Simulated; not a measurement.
Crystal: SiO2.

```xyz
6
Lattice="-2.4773 2.4773 3.6557 2.4773 -2.4773 3.6557 2.4773 2.4773 -3.6557" Properties=species:S:1:pos:R:3 pbc="T T T"
Si    0.0000    2.4773    1.8278
Si    0.0000    0.0000    0.0000
O    -0.4795    3.7159    0.9139
O    -1.2386    1.9978    2.7418
O     1.2386    2.9568    2.7418
O     0.4795    1.2386    0.9139
```

The cell comes from a database or a generator and needn't be the stable form of this composition.

Base run:

- Program: an electronic-structure code
- Functional: PBE
- Potentials or basis: PseudoDojo standard (PBE files)
- Cutoff: 1143 eV
- Density cutoff: 4572 eV
- k mesh: 8 × 8 × 8
- Occupations: fermi-dirac, width 0.05 eV
- Spin: no spin polarisation

Its results: band gap on the k mesh 5.96 eV, direct; pressure 4.0 GPa; largest force 0.229 eV/Å.

The run is repeated on the same cell with these changes: potentials or basis from PseudoDojo standard (PBE files) to NC; cutoff from 1143 eV to 1240 eV (not typed: the program's choice for these potentials). What comes out?

Band gap on the k mesh 5.93 eV, direct; pressure 4.6 GPa; largest force 0.270 eV/Å.

Of two timed runs behind this (PBE band structure; inputs of 6 atoms), the shorter needed 71 s of wall time and the longer 1.8 min, on 2 threads of Arm Neoverse V2. The hosts were shared, so the times are rough. The program was a development build.
